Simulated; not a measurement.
Calculated gradients around a point defect for CsBr with oxygen replacing Br

Defect: oxygen replacing Br, cell charge -1, 32 atoms; a supercell of CsBr (CsCl type, Pm-3m) built from a computed structure from the Materials Project (it need not be an observed phase), with the ions relaxed around the defect (PBE).

Space group Fm-3m (No. 225); a = 17.3025 Å.

```
site  Wyckoff  site symmetry       x       y       z
 Cs1      32f            .3m  0.3879  0.8879  0.8879
 Cs6      32f            .3m  0.6283  0.1283  0.3717
   O       4b           m-3m  0.5000  0.0000  0.0000
Br18      24d           m.mm  0.5000  0.2500  0.2500
Br21       8c           -43m  0.7500  0.2500  0.2500
Br24      24e           4m.m  0.7535  0.5000  0.5000
Br28       4a           m-3m  0.0000  0.5000  0.5000
```

One atom of each set is listed; the run and its k-mesh use a cell of 32 atoms with edges of 12.23, 12.23, 12.23 Å.

The numbers come from a DFT calculation (PBE, plane waves and PAW, scalar-relativistic, 420 eV cutoff, Γ-centred 2×2×2 k-points, Fermi–Dirac smearing 0.01 eV, cell charge -1).

C_Q = eQV_zz/h, which is 24.18 MHz for Q = 1 b and V_zz = 10²¹ V/m²; η = (V_xx − V_yy)/V_zz.

Moments used: Q(17O) = -25.58 mb; Q(133Cs) = -3.430 mb; Q(79Br) = 308.7 mb.

(1) What gradients do the nuclei at and around the defect feel?

Answers

(1) The run is not spin-polarised.

```
site  atoms alike  distance (Å)  to the next image (Å)  V_zz (10²¹ V/m²)     η  C_Q (MHz)
   O            1          0.00                  12.23              0.00     –          0
 Cs1            8          3.36                   9.69             -3.18  0.00      0.263
Br24            6          4.39                   9.65             0.047  0.00      0.347
Br18            6          6.12                   6.12              1.87  0.52       13.9
 Cs6            8          7.16                   7.16             -0.97  0.00      0.080
Br21            2          7.49                   7.49              0.00     –          0
Br28            1          8.65                   8.65              0.00     –          0
```

In the pure host every site is cubic and has no gradient, so all of these come from the defect and its images; values under about 0.05 can also be noise of the relaxation.

The impurity has 8 Cs at 3.36 Å.

The defect repeats with the cell of 32 atoms, so it feels its images. Br18, Cs6, Br21 and Br28 lie about as near to a second image as to the first, so V_zz and η there (zeros too) aren't those beside a lone defect. The relaxation keeps the site symmetry m-3m of the start, so the impurity can't leave its site; a start off the site could end lower. A uniform background compensates the cell's charge. Without spin–orbit coupling (the program notes it for Cs) the gradients can shift by some per cent, and by up to a factor of two, as the program warns.

The run behind this (32 atoms in its input) took 3.5 min of wall time on one thread of Arm Neoverse V1. Command: `dft run input.yaml --threads 1 --pin off --max-ram 3072MiB --backend cpu --events-out ev --progress --plain --runs-dir out`. The machine was shared, so the time is rough. The program was a development build.
